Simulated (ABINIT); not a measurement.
# AlAs in ABINIT: the effect of functional

Crystal: AlAs.

```
As Al
1.0
     0.00000    2.83040    2.83040
     2.83040    0.00000    2.83040
     2.83040    2.83040    0.00000
As Al
1 1
Direct
  0.75000 0.75000 0.75000
  0.00000 0.00000 0.00000
```

Alike in all runs:

* Program: ABINIT 10.8.3 (patched build)
* Task: band structure
* Potentials or basis: JTH PAW PBE v2.0
* Cutoff: 490 eV
* k mesh: 8 × 8 × 8
* Occupations: fermi-dirac, width 0.05 eV
* Spin: no spin polarisation

| functional | gap on the mesh (eV) | pressure (GPa) |
| --- | --- | --- |
| LDA | 1.35 | -0.9 |
| PBEsol | 1.32 | 0.7 |
| RPBE | 1.51 | 4.1 |
| BLYP | 1.71 | 4.8 |
| AM05 | 1.39 | 0.9 |
| r2SCAN | 1.80 | 0.5 |
| SCAN | 1.75 | 0.4 |
| revPBE | 1.49 | 3.7 |
| PW91 | ? | ? |
| WC | 1.32 | 0.6 |

Task: What does the run with functional PW91 give?

Result: gap on the mesh 1.46 eV; pressure 2.3 GPa.

Caveats: the PAW data sets were made with another functional, which shifts forces and pressure a little.

Runs at the PBE level aren't shown here.

Run times: 10 timed runs behind this (inputs of 2 atoms) took 46 s to 2.8 min of wall time each (median 50 s), on one thread of Arm Neoverse V1. Among them: LDA band structure, 46 s; r2SCAN band structure, 2.8 min. Launch command: `abinit run.abi > log 2>&1`. Each time covers all that its run computed. The hosts were shared with other jobs.
